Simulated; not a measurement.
# AlP: a one-atom displacement scan

The task, for AlP: map the energy as atom 3 (P) is pushed off its site.

Method: DFT PBE, scalar-relativistic, plane waves, PAW.

2 further runs of the same task are left out: 2 set aside as unsound or not needed.

### Step 1. The structure to begin with

Symmetry: P6_3mc, No. 186, hexagonal system. The conventional cell has a = 3.888 Å, b = 3.888 Å, c = 6.381 Å, α = 90.00°, β = 90.00°, γ = 120.00°. Al (site symmetry 3m) has 4 P at 2.38 to 2.39 Å as nearest neighbours. P (site symmetry 3m) has 4 Al at 2.38 to 2.39 Å as nearest neighbours.

Coordinates:

```
CELL_PARAMETERS angstrom
3.88762 0.00000 0.00000
-1.94381 3.36678 0.00000
0.00000 0.00000 6.38084
ATOMIC_POSITIONS crystal
Al 0.33333 0.66667 0.00005
Al 0.66667 0.33333 0.50005
P 0.33333 0.66667 0.37495
P 0.66667 0.33333 0.87495
```

It goes back to an entry of the Materials Project, which need not be the stable form.

This cell was relaxed beforehand with the same method: volume 20.88 Å³/atom, gap on the mesh 1.96 eV.

### Step 2. Zero of energy

Reference values: F = -2588.8730 eV; pressure 0.02 GPa; largest force 0.000 eV/Å; gap on the mesh 1.96 eV. It was computed beforehand with the settings of the runs below.

### Step 3. The scan: a one-atom displacement scan

Atom 3 (P) is moved by x along the Cartesian unit vector (-0.500, -0.866, 0.000); the cell and all other atoms stay fixed. Forces below are components along that vector, summed over the moved atoms. In a periodic cell its images move with it.

### Step 4. Point x = -0.300 Å

The input, input.yaml:

```yaml
crystal:
  lattice:
    - [3.8876224214, 0.0, 0.0]
    - [-1.9438112107, 3.3667797772, 0.0]
    - [0.0, 0.0, 6.3808424297]
  atoms:
    - { symbol: Al, position: [0.3333333333, 0.6666666667, 4.68389e-05] }
    - { symbol: Al, position: [0.6666666667, 0.3333333333, 0.5000468389] }
    - { symbol: P, position: [0.4105013212, 0.7438346546, 0.3749531611] }
    - { symbol: P, position: [0.6666666667, 0.3333333333, 0.8749531611] }
basis:
  ecutwfc: 420
kpoints:
  mp_grid: { grid: [12, 12, 4] }
hamiltonian:
  xc: pbe
scf:
  occupations: { method: gaussian, width: 0.05 }
output:
  forces: true
  stress: true
  eigenvalues: true
  write_density: true
  write_potential: true
  elf: true
  volumetric_format: npy
```

Command:

```
> dft run input.yaml --threads 1 --pin off --max-ram 2560MiB --backend cpu --events-out ev --progress --plain --runs-dir out
```

Log, cut to the lines that bear on the results:

```text
Warning: RAYON_NUM_THREADS=1 ignored (pool sized by the plan → 1); use --threads N
[...]
Pseudopotentials: kind: paw
Pseudopotential: Al, paw, valence charge 3, recommended cutoff 420 eV (normal), Al.paw
Pseudopotential: P, paw, valence charge 5, recommended cutoff 420 eV (normal), P.paw
Functional definition: PBE
[...]
Crystal: 4 atoms, lattice volume = 83.517 Å³
Basis set: ecut = 420 eV, 1665 PW (Γ), exchange–correlation on 54×54×90 points (8 copies of the dense FFT grid, shifted against one another)
Bands: 12, of which v1, the nominal top of the filled ones, is band 8 counted from 1 (7 counted from 0)
Symmetry: 1 space group operations
Space group: P1 (ITA 1), of the structure as read, at distance tolerance 4.4e-5 Å
k-points: 292 of 576 (time reversal used)
[...]
SCF iter   1: F=—  HF=-2588.428605 eV  |F-HF|=—  |Δ(HF+E_count)|=         —  Δρ=1.25e-3  dr2=2.00e-3  ethr=1.77e-3  ⟨swp⟩=7.2  Hψ=28536  notcnv=0
[...]
SCF iter   6: F=-2588.428126 eV  HF=-2588.428126 eV  |F-HF|=4.04e-9  |Δ(HF+E_count)|=   3.92e-7  Δρ=4.14e-6  dr2=1.38e-8  ethr=6.25e-10  ⟨swp⟩=12.3  Hψ=31135  notcnv=0
[...]
SCF converged after 6 iterations
Free energy (F): -2588.428126 eV
[...]
E sigma→0 (E₀):  -2588.428126 eV
Fermi energy:    5.939261 eV
[...]
--- Forces (eV/Å), atoms counted from 1 ---
  atom   1  Al     0.08148908     0.18257516     0.10630378
  atom   2  Al     0.48030861     2.97895496     0.69537030
  atom   3  P     -0.56720694    -3.18134874    -0.79557787
  atom   4  P      0.00540259     0.01983227    -0.00613122
[...]
--- Stress (GPa, compression-positive) ---
       -2.269080      -1.759290       0.377294
       -1.759294       6.507104       3.411535
        0.377306       3.411549       0.426750
  P = ⅓ Tr σ = 1.5549 GPa (15.549 kbar)
--- Band table (eV; the first three rows and the last of 292) ---
  k-point 0: bands = ["-6.5995", "-4.9882", "-0.6332", "3.5400", "4.2508", "4.6161", "4.8710", "5.1990", "7.2363", "7.9505", "9.0974", "9.2155"]
[...]
```

It took 25 s on 1 thread of Intel Xeon Platinum 8488C (Sapphire Rapids), shared host; peak memory 0.65 GiB.

Density in a lattice plane of the grid's cell (edges 3.89 and 6.38 Å, at 0.333 of the third edge), which holds Al and P.

Ten even steps from '0' (0.03 e/Å³) to '9' (0.78 e/Å³):
```
32112368866875
31112479512796
21011368512685
10001247877863
10000135899742
00000013566431
00000012344321
00000011222211
00000111000011
11111111000011
11111221000111
11111222111111
11111111111111
00111100000000
00000000000000
00000000000000
00000000000000
00000000111100
11001122333221
21111245677653
```
Columns run along the first of these edges and rows up along the second, over one cell in 14 and 20 even steps from the bottom left corner. Atoms in the plane (fractional): Al at (0.67, 0.50), P at (0.67, 0.87).

ELF in the same plane.

Ten even steps from '0' (0.00) to '9' (0.94):
```
86347899623799
85346898200489
74225887100388
53114678645787
41002578999986
20001368999985
10001257999874
21111234444443
33333431000023
55455651011025
55556763010035
55556664200245
44445544322333
23333332221112
12332211000001
11221100000000
11221110000001
22122233333333
53224567666776
75336888877888
```
Columns run along the first of these edges and rows up along the second, over one cell in 14 and 20 even steps from the bottom left corner. Atoms in the plane (fractional): Al at (0.67, 0.50), P at (0.67, 0.87).

Both are smooth fields of the valence electrons: close to the nuclei they are not physical.

Maxima of ELF outside the ion cores: 0.95 on the Al–P line, 1.0 Å from Al; 0.94 on the P–Al line, 1.2 Å from P.

### Step 5. Point x = 0.240 Å

Edit input.yaml of step 4 so:

```diff
@@ -8,3 +8,3 @@
     - { symbol: Al, position: [0.6666666667, 0.3333333333, 0.5000468389] }
-    - { symbol: P, position: [0.4105013212, 0.7438346546, 0.3749531611] }
+    - { symbol: P, position: [0.271598943, 0.6049322763, 0.3749531611] }
     - { symbol: P, position: [0.6666666667, 0.3333333333, 0.8749531611] }
@@ -22,5 +22 @@
   eigenvalues: true
-  write_density: true
-  write_potential: true
-  elf: true
-  volumetric_format: npy
```

Command:

```
> dft run input.yaml --threads 1 --pin off --max-ram 2560MiB --backend cpu --events-out ev --progress --plain --runs-dir out
```

Log, cut to the lines that bear on the results:

```text
[...]
SCF converged after 6 iterations
Free energy (F): -2588.590813 eV
[...]
E sigma→0 (E₀):  -2588.590813 eV
Fermi energy:    5.929253 eV
[...]
--- Forces (eV/Å), atoms counted from 1 ---
  atom   1  Al    -0.09100607    -0.12998588     0.07024534
  atom   2  Al    -1.69783248    -1.58109928     0.43904632
  atom   3  P      1.79821190     1.72067746    -0.50474085
  atom   4  P     -0.00938830    -0.00959698    -0.00459014
[...]
--- Stress (GPa, compression-positive) ---
        4.276337       2.210299      -1.969113
        2.210286      -1.564861      -1.681367
       -1.969106      -1.681412       0.256647
  P = ⅓ Tr σ = 0.9894 GPa (9.894 kbar)
--- Band table (eV; the first three rows and the last of 292) ---
  k-point 0: bands = ["-6.5880", "-4.9743", "-0.6295", "3.6304", "4.2193", "4.6529", "4.8650", "5.1372", "7.2412", "7.9723", "9.0922", "9.1931"]
[...]
```

Wall time 18 s (1 thread of Intel Xeon Platinum 8488C (Sapphire Rapids), shared host); peak memory 0.67 GiB.

### Step 6. Point x = -0.180 Å

Edit input.yaml of step 5 so:

```diff
@@ -8,3 +8,3 @@
     - { symbol: Al, position: [0.6666666667, 0.3333333333, 0.5000468389] }
-    - { symbol: P, position: [0.271598943, 0.6049322763, 0.3749531611] }
+    - { symbol: P, position: [0.3796341261, 0.7129674594, 0.3749531611] }
     - { symbol: P, position: [0.6666666667, 0.3333333333, 0.8749531611] }
```

Command:

```
> dft run input.yaml --threads 1 --pin off --max-ram 2560MiB --backend cpu --events-out ev --progress --plain --runs-dir out
```

Log, cut to the lines that bear on the results:

```text
[...]
SCF converged after 6 iterations
Free energy (F): -2588.715391 eV
[...]
E sigma→0 (E₀):  -2588.715391 eV
Fermi energy:    5.916098 eV
[...]
--- Forces (eV/Å), atoms counted from 1 ---
  atom   1  Al     0.05197311     0.10607592     0.04064241
  atom   2  Al     0.49231976     1.61119954     0.24447065
  atom   3  P     -0.54669630    -1.72515956    -0.28212709
  atom   4  P      0.00240298     0.00789563    -0.00302981
[...]
--- Stress (GPa, compression-positive) ---
       -1.671464      -1.100445       0.479284
       -1.100439       3.204875       1.787046
        0.479283       1.787053       0.143213
  P = ⅓ Tr σ = 0.5589 GPa (5.589 kbar)
--- Band table (eV; the first three rows and the last of 292) ---
  k-point 0: bands = ["-6.5787", "-4.9630", "-0.6264", "3.7234", "4.1774", "4.6927", "4.8612", "5.0720", "7.2448", "7.9892", "9.0933", "9.1728"]
[...]
```

Run time: 19 s. Hardware: 1 thread of Intel Xeon Platinum 8488C (Sapphire Rapids), shared host; peak memory 0.66 GiB.

### Step 7. Point x = 0.120 Å

Edit input.yaml of step 6 so:

```diff
@@ -8,3 +8,3 @@
     - { symbol: Al, position: [0.6666666667, 0.3333333333, 0.5000468389] }
-    - { symbol: P, position: [0.3796341261, 0.7129674594, 0.3749531611] }
+    - { symbol: P, position: [0.3024661382, 0.6357994715, 0.3749531611] }
     - { symbol: P, position: [0.6666666667, 0.3333333333, 0.8749531611] }
```

Command:

```
> dft run input.yaml --threads 1 --pin off --max-ram 2560MiB --backend cpu --events-out ev --progress --plain --runs-dir out
```

Log, cut to the lines that bear on the results:

```text
Warning: RAYON_NUM_THREADS=1 ignored (pool sized by the plan → 1); use --threads N
[...]
[... 4 set-up lines as earlier in the session ...]
[...]
Crystal: 4 atoms, lattice volume = 83.517 Å³
Basis set: ecut = 420 eV, 1665 PW (Γ), exchange–correlation on 54×54×90 points (8 copies of the dense FFT grid, shifted against one another)
Bands: 12, of which v1, the nominal top of the filled ones, is band 8 counted from 1 (7 counted from 0)
[... 2 set-up lines as earlier in the session ...]
k-points: 292 of 576 (time reversal used)
[...]
SCF iter   1: F=—  HF=-2588.803650 eV  |F-HF|=—  |Δ(HF+E_count)|=         —  Δρ=1.20e-3  dr2=1.91e-3  ethr=1.77e-3  ⟨swp⟩=7.3  Hψ=28408  notcnv=0
[...]
SCF iter   6: F=-2588.803318 eV  HF=-2588.803318 eV  |F-HF|=1.32e-8  |Δ(HF+E_count)|=   8.47e-8  Δρ=3.95e-6  dr2=7.50e-9  ethr=6.25e-10  ⟨swp⟩=6.9  Hψ=19136  notcnv=0
[...]
SCF converged after 6 iterations
Free energy (F): -2588.803318 eV
[...]
E sigma→0 (E₀):  -2588.803318 eV
Fermi energy:    5.901450 eV
[...]
--- Forces (eV/Å), atoms counted from 1 ---
  atom   1  Al    -0.04225184    -0.06589325     0.01863010
  atom   2  Al    -0.68696994    -0.85477958     0.10802334
  atom   3  P      0.73220969     0.92418625    -0.12504073
  atom   4  P     -0.00299127    -0.00351519    -0.00166817
[...]
--- Stress (GPa, compression-positive) ---
        1.798064       0.977286      -0.767428
        0.977285      -1.100744      -0.908939
       -0.767424      -0.908960       0.072602
  P = ⅓ Tr σ = 0.2566 GPa (2.566 kbar)
--- Band table (eV; the first three rows and the last of 292) ---
  k-point 0: bands = ["-6.5720", "-4.9547", "-0.6240", "3.8158", "4.1246", "4.7341", "4.8610", "5.0069", "7.2471", "8.0010", "9.0994", "9.1542"]
[...]
```

It took 29 s on 1 thread of Intel Xeon Platinum 8488C (Sapphire Rapids), shared host; peak memory 0.66 GiB.

### Step 8. At x = -0.060 Å

Edit input.yaml of step 7 so:

```diff
@@ -8,3 +8,3 @@
     - { symbol: Al, position: [0.6666666667, 0.3333333333, 0.5000468389] }
-    - { symbol: P, position: [0.3024661382, 0.6357994715, 0.3749531611] }
+    - { symbol: P, position: [0.3487669309, 0.6821002642, 0.3749531611] }
     - { symbol: P, position: [0.6666666667, 0.3333333333, 0.8749531611] }
```

Command:

```
> dft run input.yaml --threads 1 --pin off --max-ram 2560MiB --backend cpu --events-out ev --progress --plain --runs-dir out
```

Log, cut to the lines that bear on the results:

```text
Warning: RAYON_NUM_THREADS=1 ignored (pool sized by the plan → 1); use --threads N
[...]
[... 4 set-up lines as earlier in the session ...]
[...]
Crystal: 4 atoms, lattice volume = 83.517 Å³
Basis set: ecut = 420 eV, 1665 PW (Γ), exchange–correlation on 54×54×90 points (8 copies of the dense FFT grid, shifted against one another)
Bands: 12, of which v1, the nominal top of the filled ones, is band 8 counted from 1 (7 counted from 0)
[... 2 set-up lines as earlier in the session ...]
k-points: 292 of 576 (time reversal used)
[...]
SCF iter   1: F=—  HF=-2588.855991 eV  |F-HF|=—  |Δ(HF+E_count)|=         —  Δρ=1.20e-3  dr2=1.91e-3  ethr=1.77e-3  ⟨swp⟩=7.2  Hψ=28328  notcnv=0
[...]
SCF iter   6: F=-2588.855650 eV  HF=-2588.855650 eV  |F-HF|=3.21e-9  |Δ(HF+E_count)|=   6.43e-8  Δρ=2.62e-6  dr2=1.13e-8  ethr=6.25e-10  ⟨swp⟩=4.6  Hψ=19913  notcnv=0
[...]
SCF converged after 6 iterations
Free energy (F): -2588.855650 eV
[...]
E sigma→0 (E₀):  -2588.855650 eV
Fermi energy:    5.887462 eV
[...]
--- Forces (eV/Å), atoms counted from 1 ---
  atom   1  Al     0.01868505     0.03421222     0.00500717
  atom   2  Al     0.23320130     0.48738841     0.02727377
  atom   3  P     -0.25271836    -0.52345370    -0.03148302
  atom   4  P      0.00083208     0.00185388    -0.00084852
[...]
--- Stress (GPa, compression-positive) ---
       -0.663533      -0.404583       0.244452
       -0.404581       0.861656       0.527712
        0.244449       0.527714       0.034477
  P = ⅓ Tr σ = 0.0775 GPa (0.775 kbar)
--- Band table (eV; the first three rows and the last of 292) ---
  k-point 0: bands = ["-6.5678", "-4.9497", "-0.6225", "3.9046", "4.0609", "4.7712", "4.8689", "4.9460", "7.2484", "8.0081", "9.1093", "9.1373"]
[...]
```

Wall time 20 s (1 thread of Intel Xeon Platinum 8488C (Sapphire Rapids), shared host); peak memory 0.66 GiB.

### Step 9. Point x = 0.270 Å

Edit input.yaml of step 8 so:

```diff
@@ -8,3 +8,3 @@
     - { symbol: Al, position: [0.6666666667, 0.3333333333, 0.5000468389] }
-    - { symbol: P, position: [0.3487669309, 0.6821002642, 0.3749531611] }
+    - { symbol: P, position: [0.2638821442, 0.5972154776, 0.3749531611] }
     - { symbol: P, position: [0.6666666667, 0.3333333333, 0.8749531611] }
```

Command:

```
> dft run input.yaml --threads 1 --pin off --max-ram 2560MiB --backend cpu --events-out ev --progress --plain --runs-dir out
```

Log, cut to the lines that bear on the results:

```text
[...]
SCF converged after 6 iterations
Free energy (F): -2588.514340 eV
[...]
E sigma→0 (E₀):  -2588.514340 eV
Fermi energy:    5.934750 eV
[...]
--- Forces (eV/Å), atoms counted from 1 ---
  atom   1  Al    -0.10405528    -0.14592412     0.08756282
  atom   2  Al    -2.00665574    -1.74619676     0.55920965
  atom   3  P      2.12244641     1.90401520    -0.64143933
  atom   4  P     -0.01175070    -0.01189649    -0.00536830
[...]
--- Stress (GPa, compression-positive) ---
        5.026961       2.558177      -2.349500
        2.558161      -1.596207      -1.859385
       -2.349489      -1.859431       0.333629
  P = ⅓ Tr σ = 1.2548 GPa (12.548 kbar)
--- Band table (eV; the first three rows and the last of 292) ---
  k-point 0: bands = ["-6.5935", "-4.9809", "-0.6313", "3.5847", "4.2363", "4.6341", "4.8678", "5.1687", "7.2390", "7.9620", "9.0940", "9.2040"]
[...]
```

It took 25 s on 1 thread of Intel Xeon Platinum 8488C (Sapphire Rapids), shared host; peak memory 0.66 GiB.

### Step 10. x = 0.210 Å

Edit input.yaml of step 9 so:

```diff
@@ -8,3 +8,3 @@
     - { symbol: Al, position: [0.6666666667, 0.3333333333, 0.5000468389] }
-    - { symbol: P, position: [0.2638821442, 0.5972154776, 0.3749531611] }
+    - { symbol: P, position: [0.2793157418, 0.6126490751, 0.3749531611] }
     - { symbol: P, position: [0.6666666667, 0.3333333333, 0.8749531611] }
```

Command:

```
> dft run input.yaml --threads 1 --pin off --max-ram 2560MiB --backend cpu --events-out ev --progress --plain --runs-dir out
```

Log, cut to the lines that bear on the results:

```text
[...]
SCF converged after 6 iterations
Free energy (F): -2588.657765 eV
[...]
E sigma→0 (E₀):  -2588.657765 eV
Fermi energy:    5.922973 eV
[...]
--- Forces (eV/Å), atoms counted from 1 ---
  atom   1  Al    -0.07826547    -0.11403443     0.05456164
  atom   2  Al    -1.41229791    -1.40981452     0.33428132
  atom   3  P      1.49791338     1.53149982    -0.38509083
  atom   4  P     -0.00736300    -0.00765649    -0.00379364
[...]
--- Stress (GPa, compression-positive) ---
        3.581385       1.877812      -1.622598
        1.877802      -1.502093      -1.497968
       -1.622594      -1.498009       0.193806
  P = ⅓ Tr σ = 0.7577 GPa (7.577 kbar)
--- Band table (eV; the first three rows and the last of 292) ---
  k-point 0: bands = ["-6.5831", "-4.9683", "-0.6279", "3.6768", "4.1997", "4.6725", "4.8628", "5.1048", "7.2432", "7.9814", "9.0920", "9.1827"]
[...]
```

It took 27 s on 1 thread of Intel Xeon Platinum 8488C (Sapphire Rapids), shared host; peak memory 0.67 GiB.

### Step 11. Variant: mp_grid.grid [15, 15, 5], dr2_threshold 1.0e-09

Edit input.yaml of step 10 so:

```diff
@@ -13,3 +13,3 @@
 kpoints:
-  mp_grid: { grid: [12, 12, 4] }
+  mp_grid: { grid: [15, 15, 5] }
 hamiltonian:
@@ -18,5 +18,6 @@
   occupations: { method: gaussian, width: 0.05 }
+  convergence: { dr2_threshold: 1.0e-09 }
 output:
   forces: true
+  eigenvalues: true
   stress: true
-  eigenvalues: true
```

Command:

```
> dft run input.yaml --threads 1 --pin off --max-ram 2560MiB --backend cpu --events-out ev --progress --plain --runs-dir out
```

Log, cut to the lines that bear on the results:

```text
Warning: output.stress: scf.convergence.dr2_threshold = 1e-9 eV is looser than the 4e-10 eV advised for a printed stress (1e-10 eV for each atom of the cell: 4). What an SCF threshold leaves in a stress goes as its square root, and in the free energy as the threshold itself, and one [...]
Warning: RAYON_NUM_THREADS=1 ignored (pool sized by the plan → 1); use --threads N
[...]
[... 4 set-up lines as earlier in the session ...]
[...]
Crystal: 4 atoms, lattice volume = 83.517 Å³
Basis set: ecut = 420 eV, 1665 PW (Γ), exchange–correlation on 54×54×90 points (8 copies of the dense FFT grid, shifted against one another)
Bands: 12, of which v1, the nominal top of the filled ones, is band 8 counted from 1 (7 counted from 0)
[... 2 set-up lines as earlier in the session ...]
k-points: 563 of 1125 (time reversal used)
[...]
SCF iter   1: F=—  HF=-2588.657863 eV  |F-HF|=—  |Δ(HF+E_count)|=         —  Δρ=1.21e-3  dr2=1.90e-3  ethr=1.77e-3  ⟨swp⟩=7.3  Hψ=55263  notcnv=0
[...]
SCF iter   7: F=-2588.657486 eV  HF=-2588.657486 eV  |F-HF|=3.07e-10  |Δ(HF+E_count)|=   1.09e-8  Δρ=6.43e-7  dr2=2.84e-10  ethr=6.25e-12  ⟨swp⟩=6.6  Hψ=37359  notcnv=0
[...]
SCF converged after 7 iterations
Free energy (F): -2588.657486 eV
[...]
E sigma→0 (E₀):  -2588.657486 eV
Fermi energy:    5.929160 eV
[...]
--- Forces (eV/Å), atoms counted from 1 ---
  atom   1  Al    -0.07855274    -0.11455051     0.05461907
  atom   2  Al    -1.41202525    -1.40937896     0.33425410
  atom   3  P      1.49737003     1.53057980    -0.38510061
  atom   4  P     -0.00679248    -0.00664810    -0.00378353
[...]
--- Stress (GPa, compression-positive) ---
        3.577940       1.877370      -1.622302
        1.877360      -1.502605      -1.497790
       -1.622298      -1.497831       0.204158
  P = ⅓ Tr σ = 0.7598 GPa (7.598 kbar)
--- Band table (eV; the first three rows and the last of 563) ---
  k-point 0: bands = ["-6.5829", "-4.9681", "-0.6278", "3.6770", "4.1998", "4.6726", "4.8629", "5.1050", "7.2432", "7.9815", "9.0921", "9.1827"]
[...]
```

Wall time 71 s (1 thread of Intel Xeon Platinum 8488C (Sapphire Rapids), shared host); peak memory 0.94 GiB.

```tsv
run	ending	energy change	pressure (GPa)	gap (eV)	force (eV/Å)	cycles	time
step 10	converged	0	0.8	1.64	2.18	6	27 s
variant	converged	+0.1 meV/atom	0.8	1.65	2.18	7	71 s
```

Changing the k-point mesh and convergence setting hardly moves the energy: +0.1 meV/atom. Cost: 7 SCF cycles against 6, 71 s against 27 s.

### Step 12. The scan collected

Collected from the runs (energy zero: the undisturbed cell):

```tsv
x (Å)	ΔE (meV/cell)	force on the moved atoms (eV/Å)	pressure (GPa)	gap on the mesh (eV)
-0.300	444.9	3.039	1.6	1.48
-0.180	157.6	1.767	0.6	1.69
-0.060	17.4	0.580	0.1	1.88
0.000	0.0	0.000	0.0	1.96
0.120	69.7	-1.166	0.3	1.79
0.210	215.3	-2.075	0.8	1.64
0.240	282.2	-2.389	1.0	1.58
0.270	358.7	-2.710	1.3	1.53
```

Not run, since symmetry makes them alike: 0.300 repeats -0.300, -0.240 repeats 0.240, 0.180 repeats -0.180, -0.120 repeats 0.120, 0.060 repeats -0.060. Energy, pressure and gap are the same there.

### Step 13. Summary of results

| quantity | value |
| --- | --- |
| force constant along x, from the points at -0.060, 0 and 0.120 Å | 9.68 eV/Å² |
| step 11, run with mp_grid.grid [15, 15, 5], dr2_threshold 1.0e-09 (against step 10) | +0.1 meV/atom |

What this shows: The restoring force grows by 9.68 eV/Å per Å near the site; for the mass of P against a rigid frame that is a vibration of about 292 cm⁻¹. The step of 0.12 Å is wide, so anharmonic terms mix in. No sampled point lies below the undisturbed cell. The gap on the mesh stays between 1.48 and 1.96 eV.
